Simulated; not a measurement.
YSe, DFT, LDA, all-electron LAPW, scalar-relativistic, run on 1 thread of Arm Neoverse V1 on a shared host.

The cell is COD entry 1527462, as deposited and not checked against the literature; nothing was relaxed.

Command: `dft run input.yaml --threads 1 --pin off --max-ram 2048MiB --backend cpu --events-out ev --progress --plain --runs-dir out`

```yaml
crystal:
  lattice:
    - [0.0, 2.875, 2.875]
    - [2.875, 0.0, 2.875]
    - [2.875, 2.875, 0.0]
  atoms:
    - { symbol: "Y", position: [0.0, 0.0, 0.0] }
    - { symbol: Se, position: [0.5, 0.5, 0.5] }
kpoints:
  mp_grid: { grid: [7, 7, 7] }
  band_path:
    path:
      - [0.0, 0.0, 0.0]
      - [0.5, 0.0, 0.5]
      - [0.625, 0.25, 0.625]
      - [0.375, 0.375, 0.75]
      - [0.0, 0.0, 0.0]
      - [0.5, 0.5, 0.5]
      - [0.5, 0.25, 0.75]
      - [0.5, 0.0, 0.5]
    npoints: 5
scf:
  occupations: { method: fermi_dirac, width: 0.03 }
hamiltonian:
  xc: lda
  pseudopotentials: { kind: all_electron, lapw: { basis_error: 0.00025 } }
output:
  forces: true
  stress: true
  eigenvalues: true
```

(1) How large is the problem that the program sets up?

(2) Estimate the wall time and the peak memory.

(3) And the same cell and mesh by PAW with the default files, asked for forces, stress, eigenvalues, efg and the same band path, on the same hardware?

Answers

(1) 20 irreducible k-points, 339 plane waves at Γ, 32 bands.

(2) 11 s of wall time for 7 SCF iterations, with a peak of 0.29 GiB. Times on shared machines scatter by tens of per cent.

(3) 3.3 s, peak memory 0.35 GiB.
